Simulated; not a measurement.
Rough cost of magnetic runs on GdTe (Fm-3m), 1 thread of Arm Neoverse V1, on a shared host.

```yaml
crystal:
  lattice:
    - [0.00000, 3.11293, 3.11293]
    - [3.11293, 0.00000, 3.11293]
    - [3.11293, 3.11293, 0.00000]
  atoms:
    - { symbol: Gd, position: [0.00000, 0.00000, 0.00000] }
    - { symbol: Te, position: [0.50000, 0.50000, 0.50000] }
```

```csv
run,"functional, mesh",k points solved,bands,iterations,wall time (s),peak memory (GiB)
LAPW: U = 3 eV on Gd f,"PBE, 11×11×11",56,39,11,66,0.62
PAW: U = 3 eV on Gd f,"PBE, 11×11×11",56,25,11,22,0.52
LAPW: U = 7 eV on Gd f,"PBE, 11×11×11",56,39,10,61,0.62
LAPW: U = 1.5 eV on Gd f,"PBE, 11×11×11",56,39,13,72,0.62
PAW: U = 4.5 eV on Gd f,"PBE, 11×11×11",56,25,10,21,0.52
PAW: no U,"PBE, 11×11×11",56,25,11,18,0.48
PAW: U = 1.5 eV on Gd f,"PBE, 11×11×11",56,25,11,19,0.51
PAW: U = 7 eV on Gd f,"PBE, 11×11×11",56,25,10,21,0.52
LAPW: no U,"PBE, 11×11×11",56,39,13,67,0.58
```

**Question.** Roughly how much dearer is an iteration by LAPW than by PAW among the runs with the first row's mesh and spin treatment (collinear)?

**Answer.** About 2.8 times (medians of wall time over iterations; times from a shared host are rough).

Runs with the default search for lower states can spend part of their time in further cycles.
